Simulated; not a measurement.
Pb:

```xyz
2
Lattice="3.0386 -1.7503 0.0000 3.0386 1.7503 0.0000 -2.1155 0.0000 6.0952" Properties=species:S:1:pos:R:3 pbc="T T T"
Pb    3.9848    0.0000    4.4269
Pb   -0.0230    0.0000    1.6683
```

This isn't the form of Pb at room conditions, which is fcc.

Base run:

| Quantity | Value |
| --- | --- |
| Program | unnamed code |
| Functional | r2SCAN |
| Potentials or basis | all-electron LAPW, scalar-relativistic |
| Cutoff | 174 eV (chosen from the basis error) |
| Basis error allowed | 0.001 eV/atom |
| k mesh | 9 × 9 × 5 |
| Occupations | fermi-dirac, width 0.05 eV |
| Spin | no spin polarisation |

Its results: pressure -0.4 GPa; largest force 0.153 eV/Å.

Q: The run is repeated on the same cell with these changes: functional from r2SCAN to PBEsol. What comes out?

A: Pressure -1.8 GPa; largest force 0.137 eV/Å.

Cost: of two timed runs behind this (inputs of 2 atoms), the shorter took 25 s of wall time and the longer 28 s, on one thread of AMD EPYC 7R43 (Zen 3) or Intel Xeon 6975P-C (Granite Rapids). The hosts were shared with other jobs. The program was a development build.
